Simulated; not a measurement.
TlCrTe2:

```xyz
4
Lattice="4.1098 0.0000 0.0000 -2.0549 3.5592 0.0000 0.0000 0.0000 7.9489" Properties=species:S:1:pos:R:3 pbc="T T T"
Tl    0.0000    0.0000    0.0000
Te    0.0000    2.3728    2.5174
Te    2.0549    1.1864    5.4315
Cr    0.0000    0.0000    3.9744
```

The cell comes from a database or a generator and needn't be the stable form of this composition.

Base run:

```yaml
Program: an electronic-structure code
Functional: PBE
Potentials_or_basis: built-in PAW
Cutoff: "420 eV (not typed: the program's choice for these potentials)"
k_mesh: 6 × 6 × 3
Occupations: fermi-dirac, width 0.05 eV
Spin: collinear spin, ferromagnetic start
Starting_moments: "[0.0, 0.0, 0.0, 3.8] μB"
Fixed_moment: 3.8 μB
```

Its results: pressure 0.3 GPa; site moments Tl +0.05; Te +0.00; Cr +3.28 μB; largest force 0.033 eV/Å.

Problem. The run is repeated on the same cell with these changes: fixed moment from 3.8 μB to 2.2 μB; moments at the start from [0.0, 0.0, 0.0, 3.8] to [0.0, 0.0, 0.0, 2.2]. What comes out?

Solution. Pressure -1.5 GPa; site moments Tl -0.08; Te -0.18; Cr +2.73 μB; largest force 0.369 eV/Å.

Caveats: the total moment is fixed, so each spin has its own Fermi level; a cell with one magnetic atom can't hold antiferromagnetic order, which such compounds often take; the thresholds are loose for stress.

Of two timed runs behind this (PBE single point; inputs of 4 atoms), the shorter took 6.8 s of wall time and the longer 7.4 s, on 2 threads of Arm Neoverse V1. Launch command: `dft run input.yaml --threads 2 --pin off --max-ram 5632MiB --backend cpu --events-out ev --progress --plain --runs-dir out`. The hosts were shared, so the times are rough. The program was a development build.
